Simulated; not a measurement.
Density of states of Sn4Pd (Ccce, a = 6.557 Å, b = 11.656 Å, c = 6.521 Å, α = 90.00°, β = 90.00°, γ = 90.00°), in states per eV and primitive cell, averaged over bins of 0.4 eV. Computed with DFT PBE, scalar-relativistic, plane waves, PAW.

Plane waves to 420 eV, a k mesh through Γ of 6×6×6 on the computed 10-atom cell and Gaussian smearing (0.10 eV); no spin polarisation.

The cell is relaxed at this level. The states (both spins) are summed by tetrahedra on a 9×9×9 mesh at the self-consistent density. Energies are bin centres; the table starts no lower than −8 eV and ends at 6 eV, or lower where the solved bands end.

It is a metal at this level.

```tsv
E − E_F (eV)	total	Sn 5p	Pd 4d	Sn 5s	Sn 4d
-7.85	3.58	1.07	0.16	2.31	0.01
-7.45	4.49	1.16	0.30	2.97	0.01
-7.05	5.02	1.11	0.52	3.34	0.01
-6.65	3.26	0.64	0.44	2.16	0.01
-6.25	4.02	0.79	0.64	2.55	0.01
-5.85	4.18	0.77	0.81	2.57	0.01
-5.45	2.32	0.25	0.64	1.41	0.00
-5.05	0.07	0.05	0.02	0.00	0.00
-4.65	1.96	1.19	0.66	0.07	0.00
-4.25	6.13	2.82	2.96	0.26	0.01
-3.85	16.30	4.40	11.30	0.45	0.03
-3.45	11.59	2.30	8.78	0.39	0.02
-3.05	12.65	2.57	9.01	0.91	0.02
-2.65	6.01	2.03	3.24	0.64	0.01
-2.25	8.23	4.36	3.09	0.63	0.01
-1.85	6.50	4.16	1.52	0.69	0.01
-1.45	5.68	3.93	0.87	0.74	0.01
-1.05	4.45	3.25	0.46	0.60	0.01
-0.65	4.79	3.58	0.42	0.62	0.01
-0.25	5.17	3.79	0.46	0.74	0.01
0.15	3.50	2.48	0.31	0.57	0.01
0.55	4.74	3.32	0.37	0.84	0.01
0.95	4.06	2.86	0.29	0.70	0.01
1.35	5.04	3.61	0.35	0.76	0.01
1.75	5.79	4.24	0.35	0.79	0.01
2.15	4.74	3.56	0.25	0.53	0.01
2.55	5.87	4.46	0.27	0.54	0.01
2.95	5.42	4.12	0.21	0.42	0.01
3.35	5.57	4.24	0.16	0.33	0.01
3.75	6.60	5.05	0.16	0.33	0.01
4.15	6.43	4.93	0.14	0.25	0.01
4.55	6.41	4.81	0.11	0.19	0.00
4.95	6.12	4.46	0.08	0.14	0.00
5.35	5.74	3.67	0.06	0.11	0.00
5.75	6.44	3.35	0.06	0.09	0.00
```

The columns after the total are the main Löwdin projections on the occupied valence shells of the potentials; 1 other is left out. The rest of the total lies in those, in shells that are empty in the free atom, which aren't projected, and between the atoms.

Cost: 1 run of about 15 core-minutes, on Arm Neoverse V2 (shared hosts).